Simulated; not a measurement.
Crystal: Fe.

```
CELL_PARAMETERS angstrom
0.00000 1.94174 1.96511
1.49844 0.00000 1.96511
1.49844 1.94174 0.00000
ATOMIC_POSITIONS crystal
Fe 0.00000 0.00000 0.00000
```

Base run:

```yaml
Program: an electronic-structure code
Functional: PBEsol
Potentials_or_basis: built-in PAW
Cutoff: "420 eV (not typed: the program's choice for these potentials)"
k_mesh: 13 × 13 × 13
Occupations: fermi-dirac, width 0.05 eV
Spin: no spin polarisation
```

Its results: band gap on the k mesh none (metal or under the smearing width); pressure -28.9 GPa.

Problem. The run is repeated on the same cell with these changes: spin from no spin polarisation to collinear spin, random start. What comes out?

Solution. Band gap on the k mesh none (metal or under the smearing width); pressure -10.4 GPa; net moment -2.18 μB per cell; site moments Fe -2.21 μB.

Caveats: the PAW data sets come from PBE, with cores solved anew for the run's functional, which leaves a small shift of forces and pressure; the pressure on the cell as given is tens of GPa (some runs).

Cost: of two timed runs behind this (PBEsol single point), the shorter took 2.8 s of wall time and the longer 5.6 s, on 2 threads of Arm Neoverse V2. The hosts were shared, and the program was a development build.
